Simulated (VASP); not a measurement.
Runs of VASP 6.6.1 on GaBi. The cell holds a slab with vacuum, 6 atoms: a = 4.501 Å, b = 4.501 Å, c = 23.269 Å, α = 90.00°, β = 90.00°, γ = 120.00°. 

| task | level | potentials or basis | further INCAR settings | gap on the mesh (eV) | largest force (eV/Å) | work function (eV) |
| --- | --- | --- | --- | --- | --- | --- |
| work function | revPBE | VASP PAW PBE potentials, release 64 (Bi_d, Ga_d) | ALGO = Fast; EDIFF = 1e-07 | none | 0.76 | (a) |
| work function | BLYP | VASP PAW PBE potentials, release 64 (Bi_d, Ga_d) | ALGO = Fast; EDIFF = 1e-07 | none | 0.82 | (b) |
| work function | PBE | VASP PAW PBE potentials, release 64 (Bi_d, Ga_d) | ALGO = Fast; EDIFF = 1e-07 | none | 0.75 | 3.62 |
| band structure | PBE | VASP PAW PBE potentials, release 64 (Bi_d, Ga_d) | ALGO = Normal; EDIFF = 1e-06 | - | 0.75 | - |
| work function | LDA | VASP PAW LDA potentials, release 64 (Bi_d, Ga_d) | ALGO = Fast; EDIFF = 1e-07 | none | 0.69 | 3.91 |

Alike in all rows: no spin polarisation; cell as given; k mesh 5 × 5 × 1; cutoff (eV) 520; smearing fermi-dirac 0.05 eV.

Task: Fill in the values left out.

Result: (a) 3.50; (b) 3.40.

Caveats: spin-orbit coupling is left out, which moves the levels of the heavy elements; the PAW data sets were made with another functional, which shifts forces and pressure a little (some runs).

A k mesh can miss the band edges, and the runs leave out spin-orbit coupling on Bi, Ga.

A gap of «none» marks a metal or a gap under the smearing width.

Not every run made on this cell is shown here.

Timing: 5 timed runs behind this took 5.8 to 23 min of wall time each (median 7.1 min), on one MPI rank of AMD EPYC 7R13 (Zen 3) or Intel Xeon Platinum 8488C (Sapphire Rapids). Of these: PBE band structure, 23 min. Launch command: `mpirun -np 1 vasp_std > vasp.out`. The hosts were shared with other jobs.
